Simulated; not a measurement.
## YRh under strong compression

```xyz
2
Lattice="3.4070 0.0000 0.0000 0.0000 3.4070 0.0000 0.0000 0.0000 3.4070" Properties=species:S:1:pos:R:3 pbc="T T T"
Y     1.7035    1.7035    1.7035
Rh    0.0000    0.0000    0.0000
```

The base volume is that of a database entry, so it needn't be at zero pressure; the structure needn't be the stable phase, at rest or compressed.

Its volume is scaled at fixed shape and fractional positions.

Level of theory: DFT with PBE, scalar-relativistic, in the program; a Γ-centred 11×11×11 k mesh, Fermi–Dirac smearing of 0.05 eV, no spin polarisation. LAPW: all electrons, basis error target 1 meV/atom; PAW: frozen-core files, cutoff 420 eV; crystal datasets: all electrons, by PAW datasets that the program makes for each cell.

Energies are extrapolated to zero smearing and count from the unscaled cell; pressure is positive in compression; gaps take the mesh and a band path. No temperature or zero-point motion is included.

| V/V0 | V (Å³/atom) | P LAPW (GPa) | ΔE LAPW (eV/atom) | P PAW − LAPW (GPa) | ΔE PAW − LAPW (meV/atom) |
| --- | --- | --- | --- | --- | --- |
| 1.00 | 19.77 | 2.66 | 0.000 | 0.00 | 0.0 |
| 0.85 | 16.81 | 30.2 | ? | 0.02 | 0.2 |
| 0.75 | 14.83 | 65.4 | 0.843 | 0.07 | 0.7 |
| 0.55 | 10.88 | 246.5 | 4.230 | 0.28 | 4.4 |

Problem. Give the missing entry: row "0.85", column "ΔE LAPW (eV/atom)".

Solution. 0.271.

Problem. From the table, what is the rise of the enthalpy H = E + pV up to the last row, and how stiff is the crystal between the last two rows?

Solution. ΔH = 4.230 eV + (246.5 GPa × 10.88 Å³ − 2.66 GPa × 19.77 Å³) × 0.006242 eV/(GPa·Å³) = 20.64 eV/atom, of which pV makes 79 %. The mean bulk modulus there is −ΔP/Δln V = 584 GPa.

Problem. At the smallest volume, how far do crystal datasets lie from LAPW in pressure?

Solution. crystal datasets: 0.00 GPa, on a LAPW pressure of 246.5 GPa.

Problem. How do the Löwdin populations by LAPW change from the unscaled cell to the last row?

Solution. Y 4s 1.94 → 1.85, Y 5s 0.71 → 0.49, Y 4p 5.97 → 5.85, Y 4d 2.15 → 3.07, Rh 4s 1.95 → 1.88, Rh 5s 0.77 → 0.55, Rh 4p 5.98 → 5.94, Rh 4d 8.44 → 8.31 electrons an atom. These are projections on the shells that the free atoms fill; 0.10 e a cell lies outside them at the start and 0.07 e at the end.

Cost: 9 timed runs behind this (inputs of 2 atoms) took 3.7 to 26 s of wall time each (median 9.6 s), on one thread of AMD EPYC 7B13 (Zen 3). Launch command: `dft run input.yaml --threads 1 --pin off --max-ram 2048MiB --backend cpu --events-out ev --progress --plain --runs-dir out`. The hosts were shared, and the program was a development build.
